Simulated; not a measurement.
The system is Ti3Si.

```
Ti Si
1.0
     0.00000    3.14436    3.14436
     3.14436    0.00000    3.14436
     3.14436    3.14436    0.00000
Ti Si
3 1
Cartesian
  0.0000 0.0000 0.0000
  1.5722 1.5722 1.5722
  4.7165 4.7165 4.7165
  3.1444 3.1444 3.1444
```

The cell comes from a database or a generator and needn't be the stable form of this composition.

| Item | Value |
| --- | --- |
| Program | unnamed code |
| Task | single point |
| Functional | PBE |
| Potentials or basis | built-in PAW |
| Cutoff | 420 eV (not typed: the program's choice for these potentials) |
| k mesh | 7 × 7 × 7 |
| Occupations | fermi-dirac, width 0.05 eV |
| Spin | no spin polarisation |

On this cell: pressure -0.4 GPa; largest force zero by symmetry; band gap on the k mesh none (metal or under the smearing width).

The same run follows on a disturbed copy (atoms moved at random, drawn with an rms of 0.05 Å):

```xyz
4
Lattice="0.0000 3.1444 3.1444 3.1444 0.0000 3.1444 3.1444 3.1444 0.0000" Properties=species:S:1:pos:R:3 pbc="T T T"
Ti   -0.0432   -0.0014    0.0570
Ti    1.5493    1.5470    1.5651
Ti    4.7381    4.7254    4.7403
Si    3.1641    3.2118    3.1346
```

What changes?

The energy (extrapolated to zero smearing) moves by +8.6 meV/atom; pressure -0.1 GPa; largest force 0.530 eV/Å; band gap on the k mesh none (metal or under the smearing width).

Forces on the atoms (eV/Å):
```
Ti   0.166 -0.074 -0.208
Ti   0.109  0.391  0.096
Ti  -0.176  0.186 -0.023
Si  -0.100 -0.503  0.134
```

Stress tensor (GPa, compression positive):
```
-0.09 -0.13 -0.31
-0.13 -0.11 -0.32
-0.31 -0.32 -0.07
```

Run times: of two timed runs behind this (PBE single point; inputs of 4 atoms), the shorter took 1.6 s of wall time and the longer 18 s, on 2 threads of Arm Neoverse V1. Launch command: `dft run input.yaml --threads 2 --pin off --max-ram 5120MiB --backend cpu --events-out ev --progress --plain --runs-dir out`. The hosts were shared with other jobs. The program was a development build.
